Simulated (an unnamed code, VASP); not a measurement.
# B2Ru in two plane-wave programs

Wanted: the spread between two codes on one cell, functional and k mesh. The structure shown comes from an earlier run, which isn't shown and may have moved the atoms alone.

Program: the unnamed code. Level of theory: plane waves, with VASP 6.6.1 beside it; LDA. Results are calculated unless marked as measured.

**1. Starting point**

It takes space group Pmmn (No. 59, orthorhombic). Conventional cell: a = 2.832 Å, b = 4.597 Å, c = 4.000 Å, α = 90.00°, β = 90.00°, γ = 90.00°. Nearest to B lie 3 B at 1.80 to 1.86 Å and 4 Ru at 2.14 to 2.24 Å. Nearest to Ru lie 8 B at 2.14 to 2.24 Å. Farther neighbours are not listed.

As a file:

```cif
data_structure
_symmetry_space_group_name_H-M 'Pmmn:1'
_symmetry_Int_Tables_number 59
_cell_length_a 2.8317
_cell_length_b 4.5967
_cell_length_c 4.0003
_cell_angle_alpha 90.000
_cell_angle_beta 90.000
_cell_angle_gamma 90.000
_cell_volume 52.07
loop_
_atom_site_label
_atom_site_type_symbol
_atom_site_symmetry_multiplicity
_atom_site_Wyckoff_symbol
_atom_site_fract_x
_atom_site_fract_y
_atom_site_fract_z
_atom_site_occupancy
B1 B 4 e 0.00000 0.80437 0.36275 1
Ru1 Ru 2 a 0.00000 0.00000 0.84865 1
```

**2. The unnamed code: elastic constants, LDA**

The unnamed code runs on its default PAW (the set named soft_2) files.

Elastic constants are differences of stresses under small strains, so they test the stress and the mesh.

The input, input.yaml:

```yaml
crystal:
  lattice:
    - [2.8316613605, 0.0, 0.0]
    - [0.0, 4.5966690862, 0.0]
    - [0.0, 0.0, 4.0002659645]
  atoms:
    - { symbol: B, position: [0.0, 0.8043666523, 0.3627517672] }
    - { symbol: B, position: [0.0, 0.1956333477, 0.3627517672] }
    - { symbol: B, position: [0.5, 0.3043666523, 0.6372482328] }
    - { symbol: B, position: [0.5, 0.6956333477, 0.6372482328] }
    - { symbol: Ru, position: [0.0, 0.0, 0.8486482847] }
    - { symbol: Ru, position: [0.5, 0.5, 0.1513517153] }
kpoints:
  mp_grid: { grid: [10, 6, 8] }
hamiltonian:
  xc: lda
scf:
  occupations: { method: gaussian, width: 0.1 }
output:
  forces: true
  stress: true
  eigenvalues: true
elastic:
  mode: relaxed_ion
  stencil: two_point
```

Run with:

```
> dft run input.yaml --threads 8 --pin off --max-ram 16384MiB --backend cpu --events-out ev --progress --plain --runs-dir out
```

Numbers of over 12 decimals in the logs are rounded to 6 here.

Log:

```text
Engine: dft, aarch64-unknown-linux-gnu
Pseudopotentials: kind: paw
Pseudopotential: B, paw, valence charge 3, recommended cutoff 420 eV (normal), B.paw
Pseudopotential: Ru, paw, valence charge 16, recommended cutoff 420 eV (normal), Ru.paw
Functional definition: SPW92
  exchange = slater_x
  correlation = pw_c
Crystal: 6 atoms, lattice volume = 52.068 Å³
Basis set: ecut = 420 eV, 1003 PW (Γ)
Bands: 28, of which v1, the nominal top of the filled ones, is band 22 counted from 1 (21 counted from 0)
Symmetry: 8 space group operations
Space group: Pmmn (ITA 59), of the structure as read, at distance tolerance 3.7e-5 Å
k-points: 120 of 480
Non-local potential: B, projectors of the file, l = 0: 2, l = 1: 2, l = 2: 1
Non-local potential: Ru, projectors of the file, l = 0: 3, l = 1: 2, l = 2: 2, l = 3: 1
PAW form: soft (Blöchl's): semilocal exchange-correlation on the pseudo side does not see the compensation charge
PAW frozen core: B, regenerated for the run's functional, and the local potential with it (the file was generated under x = pbe(κ = 0.804, μ = 0.219515), c = pbe(β = 0.066725))
PAW frozen core: Ru, regenerated for the run's functional, and the local potential with it (the file was generated under x = pbe(κ = 0.804, μ = 0.219515), c = pbe(β = 0.066725))
PAW one-centre angular grid: B, 110 points (default); XC on 64 Gauss nodes
PAW one-centre angular grid: Ru, 590 points (default); XC on 64 Gauss nodes
Initial density: superposition of atomic densities (neutral atoms: chi_scale 0, normalization atom), corrected by the library's trained network
Initial wavefunctions: pseudopotential atomic-orbital guess
Functional: x = slater, c = lda
SCF iter   1: F=—  HF=-12117.537027 eV  |F-HF|=—  |Δ(HF+E_count)|=         —  Δρ=7.86e-3  dr2=1.27e-2  ethr=1.77e-3  ⟨swp⟩=5.7  Hψ=14192  notcnv=0
preconditioner: auto → Kerker (q_TF=auto, 2.653 Å⁻¹)  [metal: Δε(μ)=0.002 eV  Ē_g=8.587 eV  σ=0.100 eV  W_gap=0.01  n_scr=14 (ndim 8)  ℏωp=27.2 eV  f_vac=0.000  D(μ)=1.35/eV (n_scr^D=8)]
SCF iter   2: F=—  HF=-12117.535411 eV  |F-HF|=—  |Δ(HF+E_count)|=   1.62e-3  Δρ=4.20e-3  dr2=4.39e-3  ethr=2.90e-5  ⟨swp⟩=1.8  Hψ=4870  notcnv=0
SCF iter   3: F=—  HF=-12117.534380 eV  |F-HF|=—  |Δ(HF+E_count)|=   1.03e-3  Δρ=4.75e-4  dr2=1.66e-4  ethr=9.99e-6  ⟨swp⟩=2.4  Hψ=5708  notcnv=0
SCF iter   4: F=—  HF=-12117.534337 eV  |F-HF|=—  |Δ(HF+E_count)|=   4.32e-5  Δρ=1.13e-4  dr2=8.07e-6  ethr=3.77e-7  ⟨swp⟩=2.2  Hψ=4705  notcnv=0
SCF iter   5: F=—  HF=-12117.534337 eV  |F-HF|=—  |Δ(HF+E_count)|=   4.22e-7  Δρ=3.10e-5  dr2=4.68e-7  ethr=1.83e-8  ⟨swp⟩=2.2  Hψ=4794  notcnv=0
SCF iter   6: F=—  HF=-12117.534337 eV  |F-HF|=—  |Δ(HF+E_count)|=   1.33e-7  Δρ=9.18e-6  dr2=4.43e-8  ethr=1.06e-9  ⟨swp⟩=2.5  Hψ=5641  notcnv=0
SCF iter   7: F=—  HF=-12117.534337 eV  |F-HF|=—  |Δ(HF+E_count)|=   5.51e-9  Δρ=2.29e-6  dr2=2.52e-9  ethr=1.01e-10  ⟨swp⟩=2.6  Hψ=5143  notcnv=0
SCF iter   8: F=—  HF=-12117.534337 eV  |F-HF|=—  |Δ(HF+E_count)|=  4.71e-10  Δρ=6.38e-7  dr2=9.67e-11  ethr=5.74e-12  ⟨swp⟩=2.0  Hψ=4832  notcnv=0
SCF iter   9: F=—  HF=-12117.534337 eV  |F-HF|=—  |Δ(HF+E_count)|=  1.64e-11  Δρ=1.57e-7  dr2=9.17e-12  ethr=2.20e-13 (applied; sched 1.00e-12)  ⟨swp⟩=2.1  Hψ=5667  notcnv=0
SCF iter  10: F=—  HF=-12117.534337 eV  |F-HF|=—  |Δ(HF+E_count)|=  1.82e-12  Δρ=2.68e-8  dr2=2.27e-13  ethr=2.08e-14 (applied; sched 1.00e-12)  ⟨swp⟩=2.6  Hψ=5434  notcnv=0  defer=142
[...]
SCF 1 converged in 11 iterations: F = -12117.534337 eV  dr2 = 5.89e-15
  greatest PAW one-centre occupation: 0.999 electrons in one spin orbital (limit 2), on the Ru atom at site 5 (counted from 0), in its partial waves of l = 0
relax step   1: F+E_penalty+E_count = -12117.53433692 eV  Δ(F+E_penalty+E_count) = +0.000e0 eV  max|allowed force component| = 2.981e-4 eV/Å  Δτ_max = 0.0000 Å  (11 SCF iters, accepted)
Initial density: handed on by an earlier stage of this run
Initial wavefunctions: pseudopotential atomic-orbital guess (no wavefunctions were taken with the density)
[...]
preconditioner: auto → Kerker (q_TF=auto, 2.653 Å⁻¹)  [metal: Δε(μ)=0.012 eV  Ē_g=8.586 eV  σ=0.100 eV  W_gap=0.07  n_scr=14 (ndim 8)  ℏωp=27.2 eV  f_vac=0.000  D(μ)=1.33/eV (n_scr^D=8)]
[...]
relax step   3: F+E_penalty+E_count = -12117.53421825 eV  Δ(F+E_penalty+E_count) = -8.913e-10 eV  max|allowed force component| = 9.016e-6 eV/Å  Δτ_max = 0.0000 Å  (9 SCF iters, accepted)
[...]
SCF iter   1: F=—  HF=-12117.534218 eV  |F-HF|=—  |Δ(HF+E_count)|=         —  Δρ=7.88e-11  dr2=6.47e-19  ethr=1.00e-12  ⟨swp⟩=2.0  Hψ=20898  notcnv=0
iter 2 did not close the SCF: its close was put off for the readings that it lacked (scf_convergence_deferred on its scf_iter line)
SCF iter   2: F=-12117.534218 eV  HF=-12117.534218 eV  |F-HF|=0.00e0  |Δ(HF+E_count)|=    0.00e0  Δρ=3.56e-11  dr2=2.90e-19  ethr=2.27e-16 (applied; sched 1.00e-12)  ⟨swp⟩=2.1  Hψ=8041  notcnv=0
iter 3 did not close the SCF: its close was put off for the readings that it lacked (scf_convergence_deferred on its scf_iter line)
[...]
E_xc         = -511.232510
  E_vxc        = -635.627325  (∫ρ·V_xc dr)
  E_paw        = -6972.851959  (= ΣΔE_a)
  E_vpaw       = -461.447980  (= ΣTr[D̂ρ^β])
  E_aug_tail   = -0.000512  (compensation charges beyond the density's cutoff)
  E_ewald      = -4407.271186
  E_core_change = 1.326707  (= ΣΔE_core)
  E_smearing   = -0.006644  (= −TS)
  E_closure    = 0.000000  (closes the sum)
  Σ components = -12117.534337   (vs F -12117.534337, Δ=0.00e0)
--- Forces (eV/Å), atoms counted from 1 ---
  atom   1  B      0.00000000    -0.00000328    -0.00000596
  atom   2  B     -0.00000000     0.00000328    -0.00000596
  atom   3  B      0.00000000    -0.00000328     0.00000596
  atom   4  B     -0.00000000     0.00000328     0.00000596
  atom   5  Ru     0.00000000    -0.00000000    -0.00003736
  atom   6  Ru    -0.00000000     0.00000000     0.00003736
  max |Σ_I F_I| component: 0.00e0 eV/Å
--- Stress (GPa, compression-positive) ---
        0.001006       0.000000       0.000000
        0.000000       0.001683       0.000000
        0.000000       0.000000      -0.005084
  P = ⅓ Tr σ = -0.0008 GPa (-0.008 kbar)
--- Band table (eV; the first three rows and the last of 120) ---
  k-point 0: bands = [... 18 lower, 15.0255, 15.9075, 16.3153, 16.9415, 18.1533, 20.0529, 22.2711, 22.3743, ... 2 higher]
  k-point 1: bands = [... 18 lower, 14.8910, 16.0244, 16.3542, 16.8023, 18.5024, 19.8152, 22.3160, 22.3265, ... 2 higher]
  k-point 2: bands = [... 18 lower, 14.4498, 16.0636, 16.3283, 16.4278, 18.9582, 19.3994, 21.0468, 22.3203, ... 2 higher]
  k-point 119: bands = [... 18 lower, 14.8746, 14.8746, 15.6062, 15.6062, 19.1240, 19.1240, 19.2572, 19.2572, ... 2 higher]
--- Elastic constants: 6 strain directions × 2 members + reference (group order 8) ---
  dense FFT box of the reference and of every strained cell: 20×32×27
  strains applied: 11, 22, 33, 23, 13, 12; error gains: componentwise 1.00 (the most a stress slope's error grows in a printed constant), spectral 1.00 (1 for all six strains in a standard setting)
  reference relaxed by the batch: 3 steps; max|allowed force component| 2.98e-4 eV/Å at the deck's positions, 3.74e-5 at the last accepted step, 3.74e-5 by the solve of record
  largest displacement 2.0e-5 Å; the constants are those of the deck's cell at these positions:
  atoms:
    - { symbol: B, position: [0, 0.804370, 0.362755] }
    - { symbol: B, position: [0, 0.195630, 0.362755] }
    - { symbol: B, position: [0.500000, 0.304370, 0.637245] }
    - { symbol: B, position: [0.500000, 0.695630, 0.637245] }
    - { symbol: Ru, position: [0, 0, 0.848647] }
    - { symbol: Ru, position: [0.500000, 0.5, 0.151353] }
  C = ∂σ_k/∂η_j (tension-positive GPa; Voigt order 11 22 33 23 13 12):
       498.902    210.454    142.287      0.000      0.000     -0.000
       210.322    564.800    168.960     -0.000      0.000      0.000
       142.259    168.916    772.901     -0.000      0.000      0.000
         0.000     -0.000      0.000    226.490     -0.000      0.000
        -0.000     -0.000     -0.000     -0.000     97.214     -0.000
         0.000     -0.000      0.000     -0.000      0.000    185.581
  reference stress σ⁰ (GPa):     -0.001     -0.002      0.005     -0.000     -0.000     -0.000
  C* (energy form; C + prestress term) asymmetry max|C*_kj − C*_jk| = 1.320e-1 GPa — a small one proves nothing (zero by symmetry where the batch's group is 432, −43m or m−3m); a large one is finite-difference/SCF noise where every solve meets its electron count
  moduli (Voigt/Reuss/Hill, GPa): K = 319.98/313.82/316.90   G = 189.52/166.67/178.10   E = 450.00   ν = 0.263
  mechanically stable: yes (min eigenvalue of sym C = 97.21 GPa)
  strain η (Voigt 11):  stress-route row diagonal C_11 = 498.90 GPa, energy-path curvature d²(F+E_count+ΔE)/dδ²/Ω₀ = 498.82 GPa
         δ    σ_11 (GPa)             F (eV)   n_scf  n_hpsi   n_pw
    -2.000e-3      -1.0070      -12117.5340012       6   40479   1042   relax 4 steps, max|allowed force component| 2.90e-5 eV/Å
     2.000e-3       0.9886      -12117.5340078       6   40430   1042   relax 3 steps, max|allowed force component| 1.79e-5 eV/Å
  strain η (Voigt 22):  stress-route row diagonal C_22 = 564.80 GPa, energy-path curvature d²(F+E_count+ΔE)/dδ²/Ω₀ = 564.56 GPa
         δ    σ_22 (GPa)             F (eV)   n_scf  n_hpsi   n_pw
    -2.000e-3      -1.1362      -12117.5339777       6   40460   1042   relax 4 steps, max|allowed force component| 6.04e-6 eV/Å
     2.000e-3       1.1230      -12117.5339733       6   40494   1042   relax 3 steps, max|allowed force component| 1.97e-6 eV/Å
  strain η (Voigt 33):  stress-route row diagonal C_33 = 772.90 GPa, energy-path curvature d²(F+E_count+ΔE)/dδ²/Ω₀ = 772.97 GPa
         δ    σ_33 (GPa)             F (eV)   n_scf  n_hpsi   n_pw
    -2.000e-3      -1.5524      -12117.5338490       6   40494   1042   relax 4 steps, max|allowed force component| 9.99e-7 eV/Å
     2.000e-3       1.5392      -12117.5338375       6   40467   1042   relax 3 steps, max|allowed force component| 9.61e-6 eV/Å
  strain η (Voigt 23):  stress-route row diagonal C_44 = 226.49 GPa, energy-path curvature d²(F+E_count+ΔE)/dδ²/Ω₀ = 226.51 GPa
         δ    σ_23 (GPa)             F (eV)   n_scf  n_hpsi   n_pw
    -2.000e-3      -0.4530      -12117.5341864       6   52771   1042   relax 5 steps, max|allowed force component| 3.84e-5 eV/Å
     2.000e-3       0.4530      -12117.5341864       6   52721   1042   relax 4 steps, max|allowed force component| 2.06e-5 eV/Å
  strain η (Voigt 13):  stress-route row diagonal C_55 = 97.21 GPa, energy-path curvature d²(F+E_count+ΔE)/dδ²/Ω₀ = 97.15 GPa
         δ    σ_13 (GPa)             F (eV)   n_scf  n_hpsi   n_pw
    -2.000e-3      -0.1944      -12117.5342717       6   57494   1042   relax 6 steps, max|allowed force component| 1.57e-5 eV/Å
     2.000e-3       0.1944      -12117.5342717       6   57503   1042   relax 3 steps, max|allowed force component| 3.30e-5 eV/Å
  strain η (Voigt 12):  stress-route row diagonal C_66 = 185.58 GPa, energy-path curvature d²(F+E_count+ΔE)/dδ²/Ω₀ = 185.46 GPa
         δ    σ_12 (GPa)             F (eV)   n_scf  n_hpsi   n_pw
    -2.000e-3      -0.3712      -12117.5342182       6   54039   1042   relax 3 steps, max|allowed force component| 4.82e-6 eV/Å
     2.000e-3       0.3712      -12117.5342182       6   54021   1042   relax 3 steps, max|allowed force component| 9.02e-6 eV/Å
[key lines of the parts left out:]
SCF converged after 14 iterations
Free energy (F): -12117.534337 eV
Fermi energy:    18.171500 eV
```

Elapsed: 95 s, on 8 threads of Arm Neoverse V1, shared host; peak memory 0.6 GiB.

The column dr2 measures how far the density is from self-consistency, as an energy; F and HF (Harris–Foulkes) agree once it is small.

(Part 1 of 2 ends here.)

[Lines on the potential files, build, host, timing and source positions are cut from VASP's logs without a mark.]

[Logs are printed without paths, hosts, clocks, repeated set-up lines and the standing remarks that a program may print on its own settings, such as how far it seeks lower states.]

[Hosts, paths, dates, database ids (printed as entryN), source tags and the programs' standing remarks are cut or masked in the printed files.]

[VASP runs that did not converge can be left out without a line of their own.]
